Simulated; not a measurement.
Sensitivity of the gradients in SbPH₄O₄F₆ to the input

Cell: a Materials Project structure (computed, not necessarily an observed phase), atoms as given.

Space group C2/c (No. 15); a = 6.7791, b = 7.8107, c = 14.3161 Å, β = 95.70°.

```
site  Wyckoff  site symmetry       x       y       z
  Sb       4b             -1  0.5000  0.0000  0.5000
  H3       8f              1  0.5420  0.4556  0.6065
  H7       8f              1  0.3006  0.7965  0.8031
   P       4e              2  0.5000  0.3750  0.7500
 O13       8f              1  0.0099  0.0027  0.6670
 O17       8f              1  0.6796  0.2514  0.7660
 F21       8f              1  0.5175  0.8932  0.6232
 F25       8f              1  0.5890  0.2110  0.5575
 F29       8f              1  0.7693  0.9384  0.4860
```

One atom of each set is listed; the run and its k-mesh use a cell of 32 atoms with edges of 5.17, 5.17, 14.32 Å.

Reference run. All values are calculated (DFT, PBE, plane waves and PAW, scalar-relativistic, 420 eV cutoff, Γ-centred 5×5×2 k-points, Fermi–Dirac smearing 0.02 eV), not measured.

Task: The input is changed as follows: `basis.ecutrho_ratio`: not typed → 8. What happens to V_zz (10²¹ V/m²) and η?

Result: 

```tsv
site	V_zz reference	η reference	V_zz changed	η changed
Sb	4.63	0.24	4.63	0.24
H3	3.62	0.08	3.63	0.08
H7	3.16	0.08	3.16	0.08
P	2.50	0.50	2.50	0.50
O13	13.28	0.72	13.28	0.72
O17	12.96	0.66	12.97	0.66
F21	16.37	0.15	16.40	0.15
F25	17.47	0.00	17.51	0.00
F29	16.72	0.07	16.75	0.07
```

The largest change of V_zz is on F25, from 17.47 to 17.51. SCF iterations: 8 and 8.

On the reference run: Without spin–orbit coupling (the program notes it for Sb) the gradients can shift by some per cent, and by up to a factor of two, as the program warns. With these PAW files V_zz is typically within 2 to 3 % of all-electron values, but misses above 10 % occur on Sb.

Time and hardware: of two timed runs behind this (inputs of 32 atoms), the shorter needed 98 s of wall time and the longer 1.7 min, on one thread of Arm Neoverse V1. Launch command: `dft run input.yaml --threads 1 --pin off --max-ram 2560MiB --backend cpu --events-out ev --progress --plain --runs-dir out`. The hosts were shared, so the times are rough. The program was a development build.
